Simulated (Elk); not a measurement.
**Sb: levels along high-symmetry lines**

```
CELL_PARAMETERS angstrom
4.52770 0.00000 0.00000
0.00000 4.42110 0.00000
-1.32052 0.00000 6.36435
ATOMIC_POSITIONS crystal
Sb 0.66007 0.75000 0.31633
Sb 0.06336 0.25000 0.23724
Sb 0.93664 0.75000 0.76276
Sb 0.33993 0.25000 0.68367
```

Atoms are numbered in the order listed.

Structure from Materials Project entry mp-567409 (possibly hypothetical), not relaxed further.

No spin–orbit coupling, which matters for the heavy atoms here.

Computed with DFT, PBE, all-electron APW+lo, Dirac cores, scalar-relativistic bands in Elk 11.2.3 with local patches.

Sampling and basis: a Γ-centred 7×7×5 k mesh, Fermi–Dirac smearing of 0.0544 eV, R·Kmax = 8 on the mean sphere radius, lmax = 10, no spin polarisation; no run of a second program bears this one out, and levels, gaps and moments can depend on Elk's basis and start.

Points in fractions of the reciprocal vectors of this cell: Γ (0, 0, 0), Z (0, 0.5, 0), D (0, 0.5, 0.5), B (0, 0, 0.5), A (-0.5, 0, 0.5), E (-0.5, 0.5, 0.5), C2 (-0.5, 0.5, 0). The path joins them by straight lines in the order Γ–Z–D–B–Γ–A–E–Z–C2; legs that retrace an earlier one aren't tabulated. Energies are in eV from the Fermi level.

Problem. List the levels at Γ between -8 and 6 eV.

Solution. -7.26, -6.33, -4.17, -3.38, -2.71, -2.08, -1.33, -0.08, 2.09, 2.76, 2.99, 3.10, 3.14, 3.56, 4.03, 5.59.

Problem. List the levels at E between -8 and 6 eV.

Solution. -5.05 (×2), -3.77 (×2), -1.22 (×2), 2.00 (×2), 3.63 (×2), 4.70 (×2).

Problem. List the levels at A between -8 and 6 eV.

Solution. -7.48, -2.85, -2.09, -1.73, -0.98, -0.80, -0.65, -0.28, 0.80, 1.13, 1.27, 1.71, 3.21.

Problem. What is the band gap?

Solution. None at this level of theory (metallic, semimetallic, or a small gap that the functional closes).

Timing: a run of the Elk calculation behind this (4 atoms in its input) took 6.8 min on one thread of Arm Neoverse V1. Command: `OMP_NUM_THREADS=1 elk`. The host was shared, so the time is rough.
